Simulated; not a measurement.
TiPd:

```
Pd Ti
1.0
     3.18000    0.00000    0.00000
     0.00000    3.18000    0.00000
     0.00000    0.00000    3.18000
Pd Ti
1 1
Direct
  0.00000 0.00000 0.00000
  0.50000 0.50000 0.50000
```

* Program: an electronic-structure code
* Task: relaxation of cell and atoms
* Functional: PBEsol
* Dispersion: D4
* Potentials or basis: built-in PAW
* Cutoff: 420 eV (not typed: the program's choice for these potentials)
* k mesh: 8 × 8 × 8
* Occupations: fermi-dirac, width 0.05 eV
* Spin: no spin polarisation

At the start: volume 16.08 Å³/atom.

Task: How do energy, volume and symmetry change on relaxing?

Result: It ends after 5 steps and the volume is 15.21 Å³/atom (-5.4 %); space group Pm-3m (No. 221, to 0.05 Å).

Step by step:
| step | energy change (eV) | largest force (eV/Å) | volume (Å³) |
| --- | --- | --- | --- |
| 1 | 0.0000 | 0.0000 | 32.16 |
| 2 | -0.0488 | 0.0000 | 30.60 |
| 3 | -0.0494 | 0.0000 | 30.40 |
| 4 | -0.0494 | 0.0000 | 30.42 |
| 5 | -0.0490 | 0.0000 | 30.42 |

Final structure:
```xyz
2
Lattice="3.1216 0.0000 0.0000 0.0000 3.1216 0.0000 0.0000 0.0000 3.1216" Properties=species:S:1:pos:R:3 pbc="T T T"
Pd    0.0000    0.0000    0.0000
Ti    1.5608    1.5608    1.5608
```

Caveat: the plane-wave basis is chosen anew once the cell has moved, so the energies of steps on either side of that aren't comparable; pairwise dispersion overbinds metals, which lowers pressure and volume; the PAW data sets come from PBE, with cores solved anew for the run's functional, which leaves a small shift of forces and pressure.

Run time: the PBEsol+D4 cell relaxation behind this (2 atoms in its input) took 4.5 s on 2 threads of Arm Neoverse V2, with a peak memory of 0.31 GiB. Launch command: `dft run input.yaml --threads 2 --pin off --max-ram 5632MiB --backend cpu --events-out ev --progress --plain --runs-dir out`. The host was shared with other jobs. The program was a development build.
